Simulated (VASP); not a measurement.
**SrAl4 (Strontium Aluminide) in VASP: the effect of strain**

Crystal: SrAl4 (Strontium Aluminide).

```
CELL_PARAMETERS angstrom
-2.13235 2.22120 5.54180
2.13235 -2.22120 5.54180
2.13235 2.22120 -5.54180
ATOMIC_POSITIONS crystal
Sr 0.00000 0.00000 0.00000
Al 0.60428 0.60428 0.00000
Al 0.39572 0.39572 0.00000
Al 0.25000 0.75000 0.50000
Al 0.75000 0.25000 0.50000
```

The cell isn't the ideal one: strain = -0.04.

Alike in all runs:

```yaml
Program: VASP 6.6.1
Task: relaxation of the atoms
Functional: PBE
Potentials_or_basis: VASP PAW PBE potentials, release 64 (Sr_sv, Al)
Cutoff: 520 eV
k_mesh: 7 × 7 × 7
Occupations: fermi-dirac, width 0.05 eV
Spin: no spin polarisation
Strain_kind: uniaxial_x
Further_INCAR_settings: ALGO = Fast; EDIFF = 1e-07; IBRION = 2; EDIFFG = -0.01; NSW = 60
```

Each run relaxes the cell or the atoms first.

```tsv
strain	pressure (GPa)
-0.04	3.9
-0.02	2.6
-0.01	?
0	1.4
```

Question: What does the run with strain -0.01 give?

Answer: Pressure 2.0 GPa.

Worked out: A straight line through the other rows of the pressure, of slope -62.5 GPa per unit of strain, gives 2.0 GPa, against the run's 2.0.

Run times: 4 timed runs behind this (PBE relaxation; inputs of 5 atoms) took 22 to 34 min of wall time each, on one MPI rank of AMD EPYC 7571. Launch command: `mpirun -np 1 vasp_std > vasp.out`. The hosts were shared with other jobs.
